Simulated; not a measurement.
# BiTe$_{3}$: how the energy converges with the cutoff

BiTe$_{3}$, R3m, a = 4.317 Å, c = 24.875 Å. The structure is a Materials Project entry; whether it is the stable form wasn't checked. The program: PBE, PAW, cutoff varied, Γ-centred 12×12×12 mesh on 4 atoms, Gaussian smearing 0.10 eV; no spin polarisation. Single points at one geometry, the cutoff alone changed; ΔE is the energy at zero smearing over the run at 600 eV (runs within 0.3 meV/atom of it are left out). The runs up to 350 eV lie under the cutoff recommended for these PAW datasets.

```
cutoff (eV)  ΔE (meV/atom)
        200              ?
        250         885.41
        300          69.05
        350           3.68
        420           1.10
```

Q: Assume ΔE falls exponentially with the cutoff, fit y = ln ΔE against x, the cutoff in eV, to the other rows, and predict the missing value.

A: y = 6.786, 4.235, 1.303, 0.095. Means x = 330.0, y = 3.1048; Σ(Δx)² = 15800, ΣΔxΔy = -635.3; the slope is their ratio. y = 16.37 − 0.04021 x, a factor of ten per 57 eV. At 200 eV this gives ΔE = 4138.13 meV/atom. The run gave 7919.24, a ratio of 0.52. Between neighbouring rows the decay runs from a factor of ten per 39 eV to one per 133 eV, so one exponential is only a rough guide. The fast fall gives way to a slow tail, so a fit to low cutoffs promises convergence too early.

Timing: 7 of the runs behind this (PBE single point; inputs of 4 atoms) needed 8.7 to 30 s of wall time each (median 17 s), on 2 threads (processor not recorded). The program was a development build.
